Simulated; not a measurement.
# Bands of HfPt

```
Hf Pt
1.0
     3.23000    0.00000    0.00000
     0.00000    3.23000    0.00000
     0.00000    0.00000    3.23000
Hf Pt
1 1
Direct
  0.00000 0.00000 0.00000
  0.50000 0.50000 0.50000
```

Atoms are numbered in the order listed.

The cell comes from COD entry 1522741, which wasn't checked; take it as a given geometry.

No spin–orbit coupling, which matters for the heavy atoms here.

The calculation used an electronic-structure code, DFT, PBE, all-electron LAPW, scalar-relativistic.

The runs use a Γ-centred 11×11×11 k mesh, Fermi–Dirac smearing of 0.03 eV, basis error target 1 meV/atom, no spin polarisation.

Points in fractions of the reciprocal vectors of this cell: Γ (0, 0, 0), X (0, 0.5, 0), M (0.5, 0.5, 0), R (0.5, 0.5, 0.5). The path joins them by straight lines in the order Γ–X–M–Γ–R–X–R–M; legs that retrace an earlier one aren't tabulated. Energies are in eV from the Fermi level.

**Question.** List the levels at Γ between -5 and 5 eV.

**Answer.** -3.55 (×3), 1.19 (×2).

**Question.** List the levels at X between -5 and 5 eV.

**Answer.** -3.74 (×2), -2.96, -1.36, -1.22, 0.81 (×2), 3.71.

**Question.** List the levels at M between -5 and 5 eV.

**Answer.** -4.86 (×2), -1.99, -1.38, 0.16 (×2), 1.95, 4.89 (×2).

**Question.** What is the band gap?

**Answer.** none: bands cross the Fermi level, a metal.

Run time: the run behind this (2 atoms in its input) took 25 s on one thread of Intel Xeon 6975P-C (Granite Rapids), with a peak memory of 0.49 GiB. The command was `dft run input.yaml --threads 1 --pin off --max-ram 2048MiB --backend cpu --events-out ev --progress --plain --runs-dir out`. The host was shared, so the time is rough. The program was a development build.
